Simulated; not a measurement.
## LuCuSe2, space group P3m1: a comparison of functionals at one structure, step by step

Program: the DFT code, driven from Python.

Interactive session:
```pycon
>>> import dft as az
>>> FILLING = 'fixed'
>>> KGRID = (6, 6, 4)
>>> xtal = (
...     az.Lattice.of((4.0128, 0.0, 0.0), (-2.0064, 3.47518, 0.0), (0.0, 0.0, 6.35337))
...     .atom('Lu', (0.0, 0.0, 0.79851))
...     .atom('Cu', (2 / 3, 1 / 3, 0.18851))
...     .atom('Se', (1 / 3, 2 / 3, 0.0649))
...     .atom('Se', (2 / 3, 1 / 3, 0.56728))
... )
>>> [site.symbol for site in xtal.resolved().sites]
['Lu', 'Cu', 'Se', 'Se']
>>> calculation = xtal.calculation()
>>> calculation = calculation.occupations(FILLING).kpoints(*KGRID)
>>> calculation = calculation.stress().band_table()
>>> rows = []
>>> for value in ['lda', 'blyp', 'r2scan']:
...     report = calculation.functional(value).run().report
...     rows.append((value, report['free_energy_ev'] / len(report['lattice']['sites']), report['n_iterations'], sum(report['stress_gpa'][i][i] for i in range(3)) / 3, report['gap_by_band_count_ev'], report['n_kpoints']))
...
DeckWarning: basis.ecutwfc = 420 eV, auto-derived from the records' recommended cutoffs: set by Lu (normal level)
DeckWarning: basis.ecutwfc = 500 eV, auto-derived from the records' recommended cutoffs: set by Lu (their level for a meta-GGA)
>>> print('  functional   F/atom (eV)    iterations       P (GPa)  gap by band count (eV)      k-points')
  functional   F/atom (eV)    iterations       P (GPa)  gap by band count (eV)      k-points
>>> for row in rows:
...     print(f'{str(row[0]):>12s}  {row[1]:12.5f}  {row[2]:12d}  {row[3]:12.3f}  {row[4]:22.3f}  {row[5]:12d}')
...
         lda   -7954.95431             9        -4.429                   1.053            24
        blyp   -8088.78689             9         6.048                   1.219            24
      r2scan   -8084.15490            10         0.408                   1.440            24
```

From lowest to highest: LDA (-4.4 GPa), r2SCAN (0.4 GPa) and BLYP (6.0 GPa). At a fixed cell a lower pressure usually means a smaller equilibrium volume, so LDA prefers the smallest cell and BLYP the largest. Gaps by band count in the reports: LDA 1.05 eV, BLYP 1.22 eV and r2SCAN 1.44 eV (Kohn-Sham values on this mesh, as a rule under measured gaps).

Notes:
- No spin polarisation was allowed.
- Semilocal gaps usually lie well under measured ones.
- Pressure is positive in compression.
- The structure comes from a database of computed cells and needn't be a stable or known phase.
- Gaps and levels are Kohn-Sham values on a finite set of k-points, without spin-orbit coupling.
- Warnings are shown shortened and without file and line.
- Total energies of different functionals can't be compared; pressures, moments and gaps at this one structure can.
- The whole script took 59 s on 1 thread of Arm Neoverse V1 (shared host), peak memory 0.63 GiB.
